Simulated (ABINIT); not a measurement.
A calculation with ABINIT 10.8.3 (patched build) of Cu2Se (Berzelianite) (native input, structure from a POSCAR):

The input run.abi:

```
pp_dirpath "./"
pseudos "Se.GGA_PBE-JTH.xml, Cu.GGA_PBE-JTH.xml"

structure "poscar:POSCAR"
natom 3

ecut 20.0
pawecutdg 40.0

kptopt 1
ngkpt 8 8 8
nshiftk 1
shiftk 0.0 0.0 0.0

ixc 11

nband 27
occopt 3
tsmear 0.05 eV

nstep 100
tolvrs 1.0e-9

iomode 3
prtwf 0
prteig 0
prtebands 0
enunit 2
prtden 1
prtvha 1
prtvclmb 1
prtpot 1
```

POSCAR

```
Cu2Se
1.0
    0.0000000000      2.9200000000      2.9200000000
    2.9200000000      0.0000000000      2.9200000000
    2.9200000000      2.9200000000      0.0000000000
Se Cu
1 2
Direct
    0.0000000000      0.0000000000      0.0000000000  Se
    0.5000000000      0.5000000000      0.5000000000  Cu
    0.7500000000      0.7500000000      0.7500000000  Cu
```

Potentials or basis: JTH PAW PBE v2.0.

Command:

```sh
$ abinit run.abi > log 2>&1
```

Task: Write the same calculation in another form: ASE script, Cartesian positions.

Result: As run:

The input run.py:

```python
import json, os
import numpy as np
from ase.units import GPa
from ase.calculators.abinit import Abinit, AbinitProfile
from ase.io import read

atoms = read('Cu2Se.xyz')

profile = AbinitProfile(command='abinit', pp_paths=[os.path.abspath('pseudos')])
params = dict(
    pps='pawxml', xc='PBE',
    ecut=544.2277,
    pawecutdg=1088.4554,
    kptopt=1,
    ngkpt=[8, 8, 8],
    nshiftk=1,
    shiftk=[0.0, 0.0, 0.0],
    ixc=11,
    nband=27,
    occopt=3,
    tsmear=0.05,
    nstep=100,
    tolvrs=1e-09,
    prtwf=0,
    prtden=0,
)

atoms.calc = Abinit(profile=profile, directory='run', **params)
energy = atoms.get_potential_energy()
forces = atoms.get_forces()
stress = atoms.get_stress()
print(f'energy {energy:.6f} eV')
print('forces (eV/A)')
print(np.round(forces, 5))
print('stress (GPa, Voigt, tension positive)', np.round(stress / GPa, 4))
json.dump(dict(energy=energy, forces=forces.tolist(), stress=stress.tolist(), cell=atoms.cell.tolist(), frac=atoms.get_scaled_positions(wrap=False).tolist()), open('results.json', 'w'))
```

Contents of Cu2Se.xyz:

```xyz
3
Lattice="0.0000000000 2.9200000000 2.9200000000 2.9200000000 0.0000000000 2.9200000000 2.9200000000 2.9200000000 0.0000000000" Properties=species:S:1:pos:R:3 pbc="T T T"
Se     0.0000000000      0.0000000000      0.0000000000
Cu     2.9200000000      2.9200000000      2.9200000000
Cu     4.3800000000      4.3800000000      4.3800000000
```

Potentials or basis: JTH PAW PBE v2.0.

Launch:

```bash
$ python run.py
```

Both were run:

|  | native input, structure from a POSCAR | ASE script, Cartesian positions |
| --- | --- | --- |
| Band gap on the k mesh | none (metal or under the smearing width) | none (metal or under the smearing width) |
| Valence electrons inside the program's atomic spheres | Se 3.89; Cu 17.33, 17.36 | Se 3.89; Cu 17.33, 17.36 |

Keys that steer only the numerical path or the files written may differ.

Caveat: the cutoff is too short for stress, so the log's stress isn't used; the run has no spin polarisation.

Timing: of two timed runs behind this (PBE single point; inputs of 3 atoms), the shorter took 60 s of wall time and the longer 61 s, on one thread of Arm Neoverse V1. The hosts were shared with other jobs.
